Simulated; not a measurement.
The system is NbAs2.

```
Nb As
1.0
     4.68400   -1.69800    0.00000
     4.68400    1.69800    0.00000
    -3.83093    0.00000    6.79326
Nb As
2 4
Direct
  0.84260 0.84260 0.80350
  0.15740 0.15740 0.19650
  0.14000 0.14000 0.52800
  0.86000 0.86000 0.47200
  0.59410 0.59410 0.89160
  0.40590 0.40590 0.10840
```

Base run:

* Program: an electronic-structure code
* Functional: PBEsol
* Potentials or basis: built-in PAW
* Cutoff: 420 eV (not typed: the program's choice for these potentials)
* k mesh: 9 × 9 × 4
* Occupations: fermi-dirac, width 0.05 eV
* Spin: no spin polarisation
* Hubbard terms: Nb d U = 3 eV

Its results: band gap on the k mesh none (metal or under the smearing width); pressure -1.6 GPa; largest force 0.168 eV/Å.

The run is repeated on the same cell with these changes: hubbard terms from Nb d U = 3 eV to Nb d U = 5 eV. What comes out?

Band gap on the k mesh none (metal or under the smearing width); pressure -0.9 GPa; largest force 0.176 eV/Å.

Caveats: U without spin polarisation on a metal has little footing; the PAW data sets come from PBE, with cores solved anew for the run's functional, which leaves a small shift of forces and pressure; the U is typed as a test and isn't derived for this compound; the density of states is complete only up to the lowest level of the last band computed.

Timing: of two timed runs behind this (inputs of 6 atoms), the shorter needed 21 s of wall time and the longer 22 s, on 2 threads of AMD EPYC 9R45 (Zen 5). Launch command: `dft run input.yaml --threads 2 --pin off --max-ram 5632MiB --backend cpu --events-out ev --progress --plain --runs-dir out`. The hosts were shared with other jobs. The program was a development build.
